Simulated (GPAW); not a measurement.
# SrFeO3 (Pm-3m) in GPAW: further runs

The runs below take SrFeO3 through band structure, with PBEsol+U.

All numbers are computed with GPAW 26.7.0; they aren't measurements. Logs are shortened: lines on timing, memory, paths and dates and some standing lists are left out, and cuts for length are marked. The log counts tension as positive stress, the text compression.

**1. The crystal as given**

The structure is cubic, space group Pm-3m (No. 221). Conventional cell: a = 3.829 Å, b = 3.829 Å, c = 3.829 Å, α = 90.00°, β = 90.00°, γ = 90.00°. Sr (site symmetry m-3m) is surrounded by 12 O at 2.71 Å. Fe (site symmetry m-3m) is surrounded by 6 O at 1.91 Å. O (site symmetry 4/mmm) has 2 Fe at 1.91 Å as nearest neighbours.

The cell is a database's computed one.

**2. Band structure, PBEsol+U, collinear spin, ferromagnetic start**

The input, run.py:

```python
from ase import Atoms
from ase.dft.bandgap import bandgap
from ase.io import write
from ase.units import GPa
from gpaw import GPAW, PW, setup_paths

setup_paths.insert(0, '.')

atoms = Atoms(['Sr', 'Fe', 'O', 'O', 'O'],
              cell=[[3.8288137933, 0.0, 0.0],
                    [0.0, 3.8288137933, 0.0],
                    [0.0, 0.0, 3.8288137933]],
              scaled_positions=[[0.0, 0.0, 0.0],
                                [0.5, 0.5, 0.5],
                                [0.5, 0.5, 0.0],
                                [0.5, 0.0, 0.5],
                                [0.0, 0.5, 0.5]],
              pbc=True)
atoms.set_initial_magnetic_moments([0.0, 3.0, 0.0, 0.0, 0.0])

calc = GPAW(mode=PW(800),
            xc='PBEsol',
            kpts={'size': (6, 6, 6), 'gamma': True},
            occupations={'name': 'fermi-dirac', 'width': 0.05},
            setups={'Fe': ':d,6.0'},
            nbands=33,
            convergence={'density': 1e-05, 'energy': 1e-05},
            maxiter=150,
            txt='gpaw.txt')
atoms.calc = calc
energy = atoms.get_potential_energy()
forces = atoms.get_forces()
stress = atoms.get_stress()
calc.write('gs.gpw')
write('result.traj', atoms)
print(f'Energy: {energy:.6f} eV')
print('Forces (eV/A):')
print(forces.round(4))
print('Stress (GPa):', (stress / GPa).round(3))
print('Moments:', calc.get_magnetic_moments().round(3))
print('Fermi level:', round(calc.get_fermi_level(), 4), 'eV')
print(f'Gap: {bandgap(calc)[0]:.4f} eV, direct: {bandgap(calc, direct=True)[0]:.4f} eV')

path = atoms.cell.bandpath('GXMGRX,MR', npoints=60, eps=1e-4)
bs_calc = calc.fixed_density(kpts=path, symmetry='off', nbands=48,
                             convergence={'bands': 'CBM+6.0', 'eigenstates': 1e-6}, txt='bands.txt')
bs = bs_calc.band_structure()
bs.write('bs.json')
print(f'Gap on the path: {bandgap(bs_calc)[0]:.4f} eV')
```

Potentials or basis: PAW data sets generated in the run's folder for this functional, pw.

Started as:

```bash
gpaw-setup -f PBEsol Fe O Sr
OMP_NUM_THREADS=1 python run.py
```

gpaw.txt:

```text
__  _  _
 | _ |_)|_||  |
 |__||  | ||/\| - 26.7.0

Input parameters:
  mode=PW(ecut=800.0),
  convergence={'density': 1e-05, 'energy': 1e-05},
  kpts=MonkhorstPack(size=(6, 6, 6), gamma=True),
  maxiter=150,
  nbands=33,
  occupations=Occupations(name='fermi-dirac', width=0.05),
  setups={'Fe': ':d,6.0'},
  xc=XC(name='PBEsol')

Diagonalizing LCAO Hamiltonian
Converting LCAO to pw mode
   .--------.
  /|        |
 * |        |
 | |        |
 |O|   Fe   |
 | .-O------.
 |/    O   /
 Sr-------*

Atoms  # Å, Bohr magnetons
|   | symbol |        x |        y |        z |    initial magnetic moments |
|---|--------|----------|----------|----------|-----------------------------|
| 0 |     Sr | 0.000000 | 0.000000 | 0.000000 | ( 0.0000,  0.0000,  0.0000) |
| 1 |     Fe | 1.914407 | 1.914407 | 1.914407 | ( 0.0000,  0.0000,  3.0000) |
| 2 |      O | 1.914407 | 1.914407 | 0.000000 | ( 0.0000,  0.0000,  0.0000) |
| 3 |      O | 1.914407 | 0.000000 | 1.914407 | ( 0.0000,  0.0000,  0.0000) |
| 4 |      O | 0.000000 | 1.914407 | 1.914407 | ( 0.0000,  0.0000,  0.0000) |

Unit cell  # Å
| periodic |        x |        y |        z |  lengths |    angles |
|----------|----------|----------|----------|----------|-----------|
|      yes | 3.828814 | 0.000000 | 0.000000 | 3.828814 | 90.000000 |
|      yes | 0.000000 | 3.828814 | 0.000000 | 3.828814 | 90.000000 |
|      yes | 0.000000 | 0.000000 | 3.828814 | 3.828814 | 90.000000 |

Number of symmetries: 48
Symmetry operations  # r_c * U_cc + t_c -> r_c
|    | kind |            matrix            |
|----|------|------------------------------|
|  0 |  E   |  1, 0, 0,  0, 1, 0,  0, 0, 1 |
|  1 |  σ   |  1, 0, 0,  0, 1, 0,  0, 0,-1 |
|  2 |  σ   |  1, 0, 0,  0, 0, 1,  0, 1, 0 |
|  3 |  C4  |  1, 0, 0,  0, 0, 1,  0,-1, 0 |
|  4 |  C4  |  1, 0, 0,  0, 0,-1,  0, 1, 0 |
|  5 |  σ   |  1, 0, 0,  0, 0,-1,  0,-1, 0 |
|  6 |  σ   |  1, 0, 0,  0,-1, 0,  0, 0, 1 |
|  7 |  C2  |  1, 0, 0,  0,-1, 0,  0, 0,-1 |
|  8 |  σ   |  0, 1, 0,  1, 0, 0,  0, 0, 1 |
|  9 |  C2  |  0, 1, 0,  1, 0, 0,  0, 0,-1 |
| 10 |  C3  |  0, 1, 0,  0, 0, 1,  1, 0, 0 |
| 11 |  S6  |  0, 1, 0,  0, 0, 1, -1, 0, 0 |
| 12 |  S6  |  0, 1, 0,  0, 0,-1,  1, 0, 0 |
| 13 |  C3  |  0, 1, 0,  0, 0,-1, -1, 0, 0 |
| 14 |  C4  |  0, 1, 0, -1, 0, 0,  0, 0, 1 |
| 15 |  S4  |  0, 1, 0, -1, 0, 0,  0, 0,-1 |
| 16 |  C3  |  0, 0, 1,  1, 0, 0,  0, 1, 0 |
| 17 |  S6  |  0, 0, 1,  1, 0, 0,  0,-1, 0 |
| 18 |  σ   |  0, 0, 1,  0, 1, 0,  1, 0, 0 |
| 19 |  C4  |  0, 0, 1,  0, 1, 0, -1, 0, 0 |
| 20 |  C2  |  0, 0, 1,  0,-1, 0,  1, 0, 0 |
| 21 |  S4  |  0, 0, 1,  0,-1, 0, -1, 0, 0 |
| 22 |  S6  |  0, 0, 1, -1, 0, 0,  0, 1, 0 |
| 23 |  C3  |  0, 0, 1, -1, 0, 0,  0,-1, 0 |
| 24 |  S6  |  0, 0,-1,  1, 0, 0,  0, 1, 0 |
| 25 |  C3  |  0, 0,-1,  1, 0, 0,  0,-1, 0 |
| 26 |  C4  |  0, 0,-1,  0, 1, 0,  1, 0, 0 |
| 27 |  σ   |  0, 0,-1,  0, 1, 0, -1, 0, 0 |
| 28 |  S4  |  0, 0,-1,  0,-1, 0,  1, 0, 0 |
| 29 |  C2  |  0, 0,-1,  0,-1, 0, -1, 0, 0 |
| 30 |  C3  |  0, 0,-1, -1, 0, 0,  0, 1, 0 |
| 31 |  S6  |  0, 0,-1, -1, 0, 0,  0,-1, 0 |
| 32 |  C4  |  0,-1, 0,  1, 0, 0,  0, 0, 1 |
| 33 |  S4  |  0,-1, 0,  1, 0, 0,  0, 0,-1 |
| 34 |  S6  |  0,-1, 0,  0, 0, 1,  1, 0, 0 |
| 35 |  C3  |  0,-1, 0,  0, 0, 1, -1, 0, 0 |
| 36 |  C3  |  0,-1, 0,  0, 0,-1,  1, 0, 0 |
| 37 |  S6  |  0,-1, 0,  0, 0,-1, -1, 0, 0 |
| 38 |  σ   |  0,-1, 0, -1, 0, 0,  0, 0, 1 |
| 39 |  C2  |  0,-1, 0, -1, 0, 0,  0, 0,-1 |
| 40 |  σ   | -1, 0, 0,  0, 1, 0,  0, 0, 1 |
| 41 |  C2  | -1, 0, 0,  0, 1, 0,  0, 0,-1 |
| 42 |  C2  | -1, 0, 0,  0, 0, 1,  0, 1, 0 |
| 43 |  S4  | -1, 0, 0,  0, 0, 1,  0,-1, 0 |
| 44 |  S4  | -1, 0, 0,  0, 0,-1,  0, 1, 0 |
| 45 |  C2  | -1, 0, 0,  0, 0,-1,  0,-1, 0 |
| 46 |  C2  | -1, 0, 0,  0,-1, 0,  0, 0, 1 |
| 47 |  i   | -1, 0, 0,  0,-1, 0,  0, 0,-1 |

BZ-sampling:
  Number of BZ points: 216
  Number of IBZ points: 20

  Monkhorst-Pack size: [6, 6, 6]
  Monkhorst-Pack shift: [0.08333333333333333, 0.08333333333333333, 0.08333333333333333]

K-points  # in reciprocal-cell coordinates
|     |                                coordinates |     weight |
|-----|--------------------------------------------|------------|
|   0 | (  0.00000000,   0.00000000,   0.00000000) | 0.00462963 |
|   1 | (  0.16666667,   0.00000000,   0.00000000) | 0.02777778 |
|   2 | (  0.16666667,   0.16666667,   0.00000000) | 0.05555556 |
|   3 | (  0.16666667,   0.16666667,   0.16666667) | 0.03703704 |
|   4 | (  0.33333333,   0.00000000,   0.00000000) | 0.02777778 |
|   5 | (  0.33333333,   0.16666667,   0.00000000) | 0.11111111 |
|   6 | (  0.33333333,   0.16666667,   0.16666667) | 0.11111111 |
|   7 | (  0.33333333,   0.33333333,   0.00000000) | 0.05555556 |
|   8 | (  0.33333333,   0.33333333,   0.16666667) | 0.11111111 |
|   9 | (  0.33333333,   0.33333333,   0.33333333) | 0.03703704 |
| ... |                                            |            |
|  19 | (  0.50000000,   0.50000000,   0.50000000) | 0.00462963 |

Plane wave coefficients: 2916
Cutoff: 800.0 eV

Spin-components: 2 (collinear spins)
Bands:           33
Projectors:      26
Spin-degeneracy: 1
Datatype:        complex128

Parallelization:
  kpt:    1
  domain: 1
  band:   1

Density:
  Valence electrons: 36.0
  Components: 2
  Grid points: [25 25 25]
  Charge: 0.0  # |e|

Potential:
  Grid points: [25 25 25]

species:
  Sr:
    name:    Strontium
    Z:       38.0
    valence: 10
    core:    28
    charge:  0.0  # [|e|]
    compensation charges:
      type: gauss
      rc: 0.40  # [Å]
      lmax: 2
    cutoffs:
      filter: 2.39  # [Å]
      core: 1.85  # [Å]
    projectors
    | kind |    occ | energy [eV] | rcut [Å] |
    |------|--------|-------------|----------|
    |   4s |  2.000 |     -40.857 |    1.291 |
    |   5s |  2.000 |      -3.535 |    1.291 |
    |   4p |  6.000 |     -22.811 |    1.291 |
    |    p |        |       4.401 |    1.291 |
    |    d |        |       0.000 |    1.254 |

    Using partial waves for Sr as LCAO basis

  Fe:
    name:    Iron
    Z:       26.0
    valence: 8
    core:    18
    charge:  0.0  # [|e|]
    Hubbard: {U: 6.0,  # eV
              l: 2,
              scale: True}
    compensation charges:
      type: gauss
      rc: 0.33  # [Å]
      lmax: 2
    cutoffs:
      filter: 2.06  # [Å]
      core: 2.67  # [Å]
    projectors
    | kind |    occ | energy [eV] | rcut [Å] |
    |------|--------|-------------|----------|
    |   4s |  2.000 |      -5.310 |    1.164 |
    |   4p |  0.000 |      -1.300 |    1.058 |
    |   3d |  6.000 |      -7.529 |    1.058 |
    |    s |        |      21.902 |    1.164 |
    |    p |        |      25.911 |    1.058 |
    |    d |        |      19.682 |    1.058 |

    Using partial waves for Fe as LCAO basis

  O:
    name:    Oxygen
    Z:       8.0
    valence: 6
    core:    2
    charge:  0.0  # [|e|]
    compensation charges:
      type: gauss
      rc: 0.21  # [Å]
      lmax: 2
    cutoffs:
      filter: 1.17  # [Å]
      core: 0.83  # [Å]
    projectors
    | kind |    occ | energy [eV] | rcut [Å] |
    |------|--------|-------------|----------|
    |   2s |  2.000 |     -23.808 |    0.688 |
    |   2p |  4.000 |      -8.972 |    0.598 |
    |    s |        |       3.404 |    0.688 |
    |    p |        |      18.239 |    0.598 |
    |    d |        |       0.000 |    0.619 |

    Using partial waves for O as LCAO basis

Reference energy: -127133.636055  # eV

eigensolver:
  PPCG
  Converge bands: occupied
  niter=2

density mixing:
  MSR1-Mixer
  Pratt-step length: 0.05
  Maximum mixing coefficient: 0.75
  Old densities: 10
  SVD Regularization: 0.005
  Good broyden scale: 1.0
  Trust region scale: 1.0
  Backstep threshold: 4.0
  History deletion threshold: 6.0
  Fourier metric: weight=20.0, sigma=0.015

occupation numbers:
  Fermi-Dirac:
    width: 0.0500  # eV

poisson solver:
  ecut: 6400.0  # eV

xc functional:
  name: PBEsol with 2 nearest neighbor stencil

convergence criteria:
- Maximum integral of absolute [dens]ity change: 1e-05 electrons / valence electron
- Maximum [total energy] change in last 3 cyles: 1e-05 eV / valence electron
- Maximum integral of absolute [eigenst]ate change: 4e-08 eV^2 / valence electron
maximum number of iterations: 150

SCF iterations
|iter     | |      energy | eigst |  dens |  magmom |
|---------|-|-------------|-------|-------|---------|
|iter:   1| |  -38.818767 | +0.26 |       |  +3.0065|
|iter:   2| |  -37.301177 | -1.74 | -0.77 |  +3.0561|
|iter:   3| |  -35.417477 | -1.01 | -0.82 |  +3.4901|
|iter:   4| |  -35.532718 | -2.35 | -1.26 |  +3.7330|
|iter:   5| |  -35.614461 | -2.53 | -1.40 |  +3.9817|
|iter:   6| |  -35.637188 | -3.28 | -1.92 |  +4.1470|
|iter:   7| |  -35.638210 | -4.42 | -2.53 |  +4.1559|
|iter:   8| |  -35.637907 | -5.23 | -2.77 |  +4.1632|
|iter:   9| |  -35.637860c| -6.48 | -3.36 |  +4.1642|
|iter:  10| |  -35.637851c| -7.50c| -3.95 |  +4.1634|
|iter:  11| |  -35.637850c| -8.13c| -4.42 |  +4.1627|
|iter:  12| |  -35.637852c| -8.30c| -4.84 |  +4.1625|
|iter:  13| |  -35.637852c| -9.10c| -5.61c|  +4.1625|

Converged in 13 steps
Energy contributions relative to reference atoms: (reference = -127133.636055)

Energy contributions:
  Kinetic:          41.962496
  Coulomb:         -37.314064
  Zero:              0.455862
  External:          0.000000
  Xc:              -40.735869
  Entropy:          -0.012553
  Spinorbit:         0.000000
  ----------------------------
  Free energy:     -35.644129
  Extrapolated:    -35.637852

dipole moment: (-25.769766, -25.769766, -25.769766)  # |e|*Ang

Total magnetic moment: (0.000000, 0.000000, 4.162473)

Local magnetic moments
|        x |        y |        z |
|----------|----------|----------|
| 0.000000 | 0.000000 | 0.004826 |  # Sr   0
| 0.000000 | 0.000000 | 3.979691 |  # Fe   1
| 0.000000 | 0.000000 | 0.024936 |  # O    2
| 0.000000 | 0.000000 | 0.024936 |  # O    3
| 0.000000 | 0.000000 | 0.024936 |  # O    4

Fermi level: 6.584
Eigenvalues  # (at kpt = [0.000, 0.000, 0.000])
| band index |      eig [eV] | occ [0-1] |      eig [eV] | occ [0-1] |
|------------|---------------|-----------|---------------|-----------|
|          0 |       -25.553 |     1.000 |       -25.548 |     1.000 |
|        ... |               |           |               |           |
|         11 |         0.585 |     1.000 |         5.465 |     1.000 |
|         12 |         2.463 |     1.000 |         5.465 |     1.000 |
|         13 |         2.463 |     1.000 |         6.113 |     1.000 |
|         14 |         2.463 |     1.000 |         6.113 |     1.000 |
|         15 |         5.296 |     1.000 |         6.113 |     1.000 |
|         16 |         5.296 |     1.000 |         8.439 |     0.000 |
|         17 |         5.296 |     1.000 |         8.439 |     0.000 |
|         18 |         6.068 |     1.000 |         8.439 |     0.000 |
|         19 |         6.068 |     1.000 |         9.144 |     0.000 |
|         20 |         6.068 |     1.000 |         9.144 |     0.000 |
|         21 |        12.191 |     0.000 |        12.243 |     0.000 |
|         22 |        12.191 |     0.000 |        12.243 |     0.000 |
|         23 |        13.121 |     0.000 |        13.269 |     0.000 |
|         24 |        14.769 |     0.000 |        15.209 |     0.000 |
|         25 |        14.769 |     0.000 |        15.209 |     0.000 |
|        ... |               |           |               |           |
|         32 |        25.506 |     0.000 |        27.260 |     0.000 |

No gap
No difference between direct/indirect transitions

Forces  # eV/Ang
|        x |        y |        z |
|----------|----------|----------|
|  0.00000 |  0.00000 |  0.00000 |  # Sr   0
| -0.00000 | -0.00000 | -0.00000 |  # Fe   1
| -0.00000 | -0.00000 |  0.00000 |  # O    2
| -0.00000 |  0.00000 |  0.00000 |  # O    3
|  0.00000 |  0.00000 |  0.00000 |  # O    4

Stress tensor  # eV/Ang^3
|         x |         y |         z |
|-----------|-----------|-----------|
| -0.041431 | -0.000000 |  0.000000 |
| -0.000000 | -0.041431 |  0.000000 |
|  0.000000 |  0.000000 | -0.041431 |

# Writing to gs.gpw (mode='')
```

Run time: 5.6 min. Hardware: 1 thread of Intel Xeon at 2.50GHz (Skylake/Cascade Lake), shared host; peak memory 0.61 GiB.

Results:

```
Free energy             : -35.6441 eV
Pressure                : 6.6 GPa
Band gap along the path : none (metal or under the smearing width)
Net moment              : 4.16 μB per cell
Site moments            : Sr +0.00; Fe +3.98; O +0.02 μB
```

Levels at the corners of the path, in eV from the Fermi level:
Spin up:
```
point  band 17  band 18  band 19  band 20  band 21  band 22  band 23
    Γ    -1.29    -1.29    -0.52    -0.52    -0.52     5.61     5.61
    X    -1.11    -1.11    -1.06    -1.06    -0.96     7.63     7.86
    M    -1.70    -1.63    -1.63    -0.14     1.63     8.38     8.61
    Γ    -1.29    -1.29    -0.52    -0.52    -0.52     5.61     5.61
    R    -0.05    -0.05    -0.05     1.65     1.65     7.20     7.20
    X    -1.11    -1.11    -1.06    -1.06    -0.96     7.63     7.86
    M    -1.70    -1.63    -1.63    -0.14     1.63     8.38     8.61
    R    -0.05    -0.05    -0.05     1.65     1.65     7.20     7.20
```
Spin down:
```
point  band 13  band 14  band 15  band 16  band 17  band 18  band 19  band 20
    Γ    -1.12    -0.47    -0.47    -0.47     1.85     1.85     1.85     2.56
    X    -2.17    -1.99    -1.00    -1.00     1.97     2.57     3.37     3.37
    M    -2.73    -1.53    -1.53     0.04     3.25     3.36     3.36     3.65
    Γ    -1.12    -0.47    -0.47    -0.47     1.85     1.85     1.85     2.56
    R    -3.51     0.13     0.13     0.13     3.83     3.83     3.83     6.07
    X    -2.17    -1.99    -1.00    -1.00     1.97     2.57     3.37     3.37
    M    -2.73    -1.53    -1.53     0.04     3.25     3.36     3.36     3.65
    R    -3.51     0.13     0.13     0.13     3.83     3.83     3.83     6.07
```

Caveat: a cell with one magnetic atom can't hold antiferromagnetic order, which such compounds often take. The state reached can hang on the start; a lower one may exist.

(Part 1 of 2 ends here.)
